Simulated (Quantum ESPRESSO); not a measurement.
The system is GeSe.

```
CELL_PARAMETERS angstrom
0.00000 2.80845 2.80845
2.80845 0.00000 2.80845
2.80845 2.80845 0.00000
ATOMIC_POSITIONS crystal
Se 0.50000 0.50000 0.50000
Ge 0.00000 0.00000 0.00000
```

Measurements of this composition are mostly on another form, of space group No. 62.

- Program: Quantum ESPRESSO 7.5
- Task: phonons
- Functional: PBE
- Potentials or basis: GBRV 1.5 PBE
- Cutoff: 612 eV
- Density cutoff: 4898 eV
- k mesh: 8 × 8 × 8, shifted
- Occupations: fermi-dirac, width 0.05 eV
- Spin: no spin polarisation
- Mixing beta: 0.5
- Most SCF iterations: 120
- SCF threshold: 4e-10 Ry

The cell and the atoms were relaxed first, to 22.66 Å³/atom (a = 4.002 Å, b = 4.002 Å, c = 4.002 Å, α = 60.00°, β = 60.00°, γ = 60.00°), and the response was taken there.

The first run showed a gap, so the response started from a second, tighter run with fixed occupations.

Which optical modes does the crystal have at the zone centre, and which show in infrared and Raman spectra?

The optical modes are T1u. Infrared active: T1u. None is Raman active.

Optical modes at Γ, degenerate ones joined, polar ones without the macroscopic field:
```
cm⁻¹  components  symmetry  active in  IR intensity, summed ((D/Å)²/amu)
 92i           3       T1u         IR                              86.19
```

Caveat: some modes are imaginary.

Time and hardware: the PBE phonon run behind this took 7.7 min on one thread of Intel Xeon 6975P-C (Granite Rapids). The host was shared, so the time is rough.
